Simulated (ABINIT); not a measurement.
Runs of ABINIT 10.8.3 (patched build) on CaF2 (Fluorite). The structure is cubic, space group Fm-3m (No. 225). Conventional cell: a = 5.462 Å, b = 5.462 Å, c = 5.462 Å, α = 90.00°, β = 90.00°, γ = 90.00°. Around Ca (site symmetry m-3m) lie 8 F at 2.37 Å. F (site symmetry -43m) is surrounded by 4 Ca at 2.37 Å. 

```tsv
task	level	k mesh	cutoff (eV)	fine-grid cutoff	mesh quality	gap on the mesh (eV)	pressure (GPa)
single point	r2SCAN	5 × 5 × 5	762	1360.57 eV	not flagged	8.01	-2.0
single point	r2SCAN	3 × 3 × 3	762	1360.57 eV	coarse	(a)	-2.0
single point	PBEsol	6 × 6 × 6	626	1224.51 eV	not flagged	7.10	-2.1
single point	PBEsol	5 × 5 × 5	626	1224.51 eV	not flagged	7.16	-2.1
```

Alike in all rows: potentials or basis JTH PAW PBE v2.0; no spin polarisation; cell as given; smearing fermi-dirac 0.05 eV.

Question: Fill in the values left out.

Answer: (a) 8.10.

Caveats: some runs use coarse meshes; the PAW data sets were made with another functional, which shifts forces and pressure a little; an odd mesh through Γ misses points on the zone boundary, where band edges often lie (some runs).

Runs at the PBE level aren't shown here.

Wall time of the runs with 3 atoms in the input: PBEsol single point (2 runs), 23 to 29 s each; r2SCAN single point (2 runs), 42 to 67 s each. They ran on one thread of Arm Neoverse N1. Launch command: `abinit run.abi > log 2>&1`. Each time covers all that its run computed. The hosts were shared with other jobs, which can slow a run.
